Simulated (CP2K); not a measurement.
Runs of CP2K 2026.2 on AlAs. It takes space group F-43m (No. 216, cubic). The conventional cell has a = 5.661 Å, b = 5.661 Å, c = 5.661 Å, α = 90.00°, β = 90.00°, γ = 90.00°. Around As (site symmetry -43m) lie 4 Al at 2.45 Å. Al (site symmetry -43m) is surrounded by 4 As at 2.45 Å. 

| level | gap on the mesh (eV) | pressure (GPa) |
| --- | --- | --- |
| OLYP | (a) | 2.3 |
| PBEsol | 1.29 | (b) |
| PW91 | 1.48 | 2.8 |
| HLE16 | 2.40 | -7.4 |
| LDA | 1.27 | (c) |

Alike in all rows: task atomic charges; potentials or basis POTENTIAL_UZH As GTH-PBE-q5, Al GTH-PBE-q3; TZVP-MOLOPT-PBE-GTH basis; no spin polarisation; cell as given; k mesh 8 × 8 × 8; smearing fermi-dirac 0.05 eV.

Problem. Fill in the values left out.

Solution. (a) 1.75; (b) 2.4; (c) 2.5.

Caveats: the potentials were made for another functional, which shifts forces and pressure; the basis of atomic orbitals isn't converged, which shifts pressures, moduli and gaps; the potentials were made for a functional far from this one (some runs).

A k mesh can miss the band edges, and the runs leave out spin-orbit coupling on As.

Timing: 5 timed runs behind this (inputs of 2 atoms) needed 31 to 40 s of wall time each (median 34 s), on one thread of Arm Neoverse V1. Launch command: `OMP_NUM_THREADS=1 cp2k.psmp -i alas_charges.inp -o alas_charges.out`. The hosts were shared, so the times are rough.
